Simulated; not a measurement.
The system is EuNiGe3.

```
CELL_PARAMETERS angstrom
-2.16576 2.16576 4.90648
2.16576 -2.16576 4.90648
2.16576 2.16576 -4.90648
ATOMIC_POSITIONS crystal
Eu 0.00163 0.00163 0.00000
Ge 0.58318 0.58318 0.00000
Ge 0.74737 0.24737 0.50000
Ge 0.24737 0.74737 0.50000
Ni 0.34594 0.34594 0.00000
```

The cell is a database's computed one.

| Item | Value |
| --- | --- |
| Program | unnamed code |
| Task | relaxation of cell and atoms |
| Functional | BLYP |
| Potentials or basis | built-in PAW |
| Cutoff | 420 eV (not typed: the program's choice for these potentials) |
| k mesh | 9 × 9 × 9 |
| Occupations | fermi-dirac, width 0.05 eV |
| Spin | collinear spin, ferromagnetic start |
| Starting moments | [7.0, 0.0, 0.0, 0.0, 1.0] μB |

At the start: volume 18.41 Å³/atom.

Q: How do energy, volume and symmetry change on relaxing?

A: It ends after 6 steps and the volume is 20.22 Å³/atom (+9.8 %); space group I4mm (No. 107, to 0.05 Å); moment 6.78 μB per cell.

The path:
```tsv
step	energy change (eV)	largest force (eV/Å)	volume (Å³)
1	0.0000	0.1456	92.06
2	-0.1861	0.1963	100.29
3	-0.1931	0.0580	100.91
4	-0.1938	0.0159	101.08
5	-0.1939	0.0011	101.08
6	-0.1980	0.0013	101.08
```

Final structure:
```yaml
crystal:
  lattice:
    - [-2.23801, 2.23801, 5.04514]
    - [2.23801, -2.23801, 5.04514]
    - [2.23801, 2.23801, -5.04514]
  atoms:
    - { symbol: Eu, position: [0.00312, 0.00312, 0.00000] }
    - { symbol: Ge, position: [0.58122, 0.58122, 0.00000] }
    - { symbol: Ge, position: [0.74814, 0.24814, 0.50000] }
    - { symbol: Ge, position: [0.24814, 0.74814, 0.50000] }
    - { symbol: Ni, position: [0.34488, 0.34488, 0.00000] }
```

Caveat: the plane-wave basis is chosen anew once the cell has moved, so the energies of steps on either side of that aren't comparable; without U or exact exchange the f levels are misplaced, which can close gaps and shift moments and volumes; the PAW data sets come from PBE, with cores solved anew for the run's functional, which leaves a small shift of forces and pressure.

Run time: the BLYP cell relaxation behind this (5 atoms in its input) needed 3.2 min (wall time) on 2 threads of Intel Xeon 6975P-C (Granite Rapids), with a peak memory of 0.88 GiB. The command was `dft run input.yaml --threads 2 --pin off --max-ram 5632MiB --backend cpu --events-out ev --progress --plain --runs-dir out`. The host was shared, and the program was a development build.
